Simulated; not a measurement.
# SiRh: a relaxation

The task is a relaxation on SiRh. The structure is shown as the input types it.

Computed with an electronic-structure code (DFT, LDA, PAW with the program's default frozen-core files, scalar-relativistic, unless a step's input says otherwise).

## Step 1: The system as given

Symmetry: Pm-3m, No. 221, cubic system. Conventional cell: a = 2.983 Å, b = 2.983 Å, c = 2.983 Å, α = 90.00°, β = 90.00°, γ = 90.00°. Si (site symmetry m-3m) is surrounded by 8 Rh at 2.58 Å. Rh (site symmetry m-3m) has 8 Si at 2.58 Å in its first shell of neighbours.

Coordinates:

```
Si Rh
1.0
     2.98301    0.00000    0.00000
     0.00000    2.98301    0.00000
     0.00000    0.00000    2.98301
Si Rh
1 1
Cartesian
  1.4915 1.4915 1.4915
  0.0000 0.0000 0.0000
```

## Step 2: Running it

Contents of input.yaml:

```yaml
crystal:
  lattice:
    - [2.983008, 0.0, 0.0]
    - [0.0, 2.983008, 0.0]
    - [0.0, 0.0, 2.983008]
  atoms:
    - { symbol: Si, position: [0.5, 0.5, 0.5] }
    - { symbol: Rh, position: [0.0, 0.0, 0.0] }
kpoints:
  mp_grid: { grid: [14, 14, 14] }
scf:
  occupations: { method: fermi_dirac, width: 0.05 }
  max_iter: 60
hamiltonian:
  xc: lda
  pseudopotentials: { kind: paw }
output:
  forces: true
  stress: true
relax:
  f_tol: 0.005
  max_steps: 50
  cell: {}
basis:
  ecutrho_ratio: 1
```

Command:

```bash
$ dft run input.yaml --threads 1 --pin off --max-ram 2048MiB --backend cpu --events-out ev --progress --plain --runs-dir out
```

What happens when this is run?

This run ends as converged, with warnings (cutoff below recommended). Its log warns: «basis.ecutrho_ratio = 1 (ecutrho = 420 eV) is below the records' recommended 1680 eV»

The suspect setting: basis.ecutrho_ratio is 1. The density cutoff must be at least four times the energy cutoff of the waves.

The test: delete basis.ecutrho_ratio (the default then holds).

Time and hardware: of two timed runs behind this (inputs of 2 atoms), the shorter took 12 s of wall time and the longer 18 s, on one thread of Arm Neoverse V1. The hosts were shared, so the times are rough. The program was a development build.
